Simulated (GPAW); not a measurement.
A run of GPAW 26.7.0 is set up as follows.

run.py

```python
from ase.filters import FrechetCellFilter
from ase.io import read, write
from ase.optimize import BFGS
from gpaw import GPAW, PW

atoms = read('TaRu.xyz')

calc = GPAW(mode=PW(600),
            xc='RPBE',
            kpts={'size': (7, 7, 7), 'gamma': True},
            occupations={'name': 'fermi-dirac', 'width': 0.05},
            nbands=28,
            convergence={'density': 1e-05, 'energy': 1e-05},
            maxiter=150,
            txt='gpaw.txt')
atoms.calc = calc
opt = BFGS(FrechetCellFilter(atoms), trajectory='relax.traj', logfile='-')
done = opt.run(fmax=0.02, steps=60)
calc.write('gs.gpw')
write('result.traj', atoms)
print('Converged:', done)
print('Cell:', atoms.cell.cellpar().round(4))
print('Volume:', round(atoms.get_volume(), 4))
print(atoms.get_scaled_positions().round(5))
```

File TaRu.xyz:

```xyz
2
Lattice="3.1870000000 0.0000000000 0.0000000000 0.0000000000 3.1870000000 0.0000000000 0.0000000000 0.0000000000 3.1870000000" Properties=species:S:1:pos:R:3 pbc="T T T"
Ta     1.5935000000      1.5935000000      1.5935000000
Ru     0.0000000000      0.0000000000      0.0000000000
```

Potentials or basis: the program's PAW data sets (release 1.2.1) made for this functional, pw.

Launch:

```bash
$ OMP_NUM_THREADS=1 python run.py
```

(1) Estimate the space group after relaxing (to 0.05 Å).

(2) Estimate the relaxed volume.

## Answers

(1) Pm-3m (No. 221).

(2) 16.22 Å³/atom.

Caveat: the real-space grid changes only in steps as the cell moves.

The RPBE cell relaxation behind this (2 atoms in its input) needed 27 s of wall time on one thread of Arm Neoverse V1. The host was shared with other jobs, which can slow a run.
